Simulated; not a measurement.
# AlCu3: symmetry broken, then relaxed

The calculation used an electronic-structure code, DFT r2SCAN, scalar-relativistic, plane waves, PAW. The runs took a 500 eV cutoff, a Γ-centred 8×8×8 mesh and Gaussian smearing (0.15 eV). No spin polarisation. Energies are free energies at this smearing, counted from the undisturbed cell; pressure is positive in compression.

Reference structure (relaxed at this level; it needn't be the usual structure):

```
Al Cu
1.0
     4.18817    0.00000    0.00000
     0.00000    5.12997    0.00000
     0.00000    0.00000    4.48507
Al Cu
2 6
Cartesian
  0.0000 0.0000 2.9802
  2.0941 2.5650 1.5049
  0.0000 2.5650 2.9923
  2.0941 0.0000 1.4928
  0.0000 1.2871 0.7348
  0.0000 3.8428 0.7348
  2.0941 1.2778 3.7503
  2.0941 3.8521 3.7503
```

The atoms are displaced (Å, in the unstrained cell):

```
atom ux uy uz
 Al1   0.001   0.003   0.017
 Al2   0.007  -0.018   0.028
 Cu3  -0.002   0.016   0.010
 Cu4   0.011  -0.016  -0.039
 Cu5  -0.020  -0.021  -0.001
 Cu6  -0.023   0.029   0.003
 Cu7   0.012  -0.010  -0.021
 Cu8   0.014   0.017   0.003
```

The atoms are then relaxed in that fixed cell.

Question: Does the relaxation return to the undisturbed structure?

Answer: Yes (up to a choice of domain or origin): same space group and volume, and an energy 0.0 meV/atom from it. The disturbance itself cost 4.1 meV/atom. The final space group reads Pmmn (tolerance 0.05 Å) and the volume changes by 0.00 %.

Final structure:

```
Al Cu
1.0
     4.18817    0.00000    0.00000
     0.00000    5.12997    0.00000
     0.00000    0.00000    4.48507
Al Cu
2 6
Direct
  0.00007 0.00009 0.66440
  0.49994 0.49989 0.33564
  0.99998 0.50012 0.66710
  0.50005 0.99989 0.33286
  0.99997 0.25090 0.16371
  0.99995 0.74916 0.16380
  0.50002 0.24910 0.83621
  0.50002 0.75087 0.83628
```

The relaxation, step by step (energy from the first step):

| step | ΔE (meV/atom) | largest force component (eV/Å) | pressure (GPa) |
| --- | --- | --- | --- |
| 1 | 0.0 | 0.337 | n/a |
| 2 | -2.5 | 0.207 | n/a |
| 3 | -4.1 | 0.003 | n/a |
| 4 | -4.1 | 0.003 | n/a |

Cost: 3 runs of about 13 core-minutes in all, on AMD EPYC 9R45 (Zen 5) (shared hosts).